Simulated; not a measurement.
# Fermi surface of NbC (Fm-3m)

```
CELL_PARAMETERS angstrom
0.00000 2.24112 2.24112
2.24112 0.00000 2.24112
2.24112 2.24112 0.00000
ATOMIC_POSITIONS crystal
Nb 0.00000 0.00000 0.00000
C 0.50000 0.50000 0.50000
```

Computed, not measured; unless marked otherwise by r²SCAN, all-electron LAPW, scalar-relativistic. k mesh 14×14×14, fine mesh 20×20×20, Fermi-Dirac smearing of 0.100 eV, basis error target 1 meV/atom. The cell was relaxed by PAW under this functional.

Levels and slopes are solved on a 20×20×20 mesh, and each state is taken as quadratic over its cell.

Problem. What is the density of states at the Fermi level, and which bare Sommerfeld coefficient follows?

Solution. N(E_F) = 0.349 states/eV/atom (both spins), so γ = (π²/3) k_B² N(E_F) = 0.823 mJ/(mol-atom K²) without electron-phonon or spin-fluctuation enhancement.

Problem. What Drude plasma energy and σ/τ do the band velocities give?

Solution. (ħω_p,α)² = (e²/ε₀VN_k) Σ_nkσ (∂E/∂k_α)² δ(E − E_F) gives ħω_p = (7.72, 7.72, 7.72) eV along x, y, z, and σ/τ = ε₀ω_p² = 12.2×10²⁰ Ω⁻¹m⁻¹s⁻¹ along x. Weighted by the density of states, the mean Fermi speed is 0.847×10⁶ m/s; the surface has an area of 21.5 Å⁻² for each spin direction.

Problem. Which bands cross the Fermi level, and what do they carry?

Solution. 

```tsv
band	filled part	N (states/eV/cell)	speed (10⁶ m/s)	5th to 95th percentile	area (Å⁻²)	filling
1	0.48	0.587	0.876	0.60 to 0.97	18.6	partly filled
2	0.02	0.0968	0.715	0.59 to 0.95	2.51	nearly empty
3	0.00	0.0146	0.569	0.48 to 0.68	0.301	nearly empty
```

Problem. Map the plane k₃ = 1/2 of the mesh: how many bands lie under the Fermi level at each point, counted from the least on the plane?

Solution. k₁ runs to the right and k₂ upwards, each from −½ to ½ with 0 in the middle (the axes needn't be at right angles):
```
00000111111111110000
00000011111111100000
00000001111111000000
00000000111110000000
11000000011100000001
11100000000000000011
11110000000000000111
11111000000000001111
11111100000000011111
11111100000000011111
11111100000000011111
11111000000000001111
11110000000000000111
11100000000000000011
11000000011100000001
00000000111110000000
00000001111111000000
00000011111111100000
00000111111111110000
00000111111111110000
```

Problem. On PAW files the program sums the optical response inside the mesh cells, interband lines and its own Drude term. Where does ε₁ rise through zero (a sharp plasmon if ε₂ is small there), and how much light is reflected?

Solution. 

- Fine mesh: 20, 20, 20
- Window top: 20 eV
- Line width: 0.15 eV
- Drude damping: 0.2 eV
- ε₁ rises through zero at x: 2.17, 5.49, 7.57, 17.85 eV
- ε₂ there x: 10.77, 10.67, 6.09, 1.18
- Plasma energy (x, y, z): 7.648, 7.648, 7.648 eV
- Reflectivity at 1 eV, x-polarised: 0.8912
- Reflectivity at 2 eV, x-polarised: 0.4588
- Reflectivity at 3 eV, x-polarised: 0.3471

The plasma energy here is the program's own sum at the run's smearing; it differs from the value above by up to 1 %, through mesh and smearing.

Problem. What does PAW give for the same cell?

Solution. N(E_F) = 0.349 states/eV/atom and ħω_p,x = 7.72 eV.

Caveats: these sums move with the mesh, by several per cent and more for small sheets; frozen-core PAW files fitted under PBE, their cores solved anew for the functional of the run.

Cost: of two timed runs behind this (r2SCAN band structure; inputs of 2 atoms), the shorter took 59 s of wall time and the longer 86 s, on one thread of Arm Neoverse V2. Launch command: `dft run input.yaml --threads 1 --pin off --max-ram 3072MiB --backend cpu --events-out ev --progress --plain --runs-dir out`. The hosts were shared with other jobs. The program was a development build.
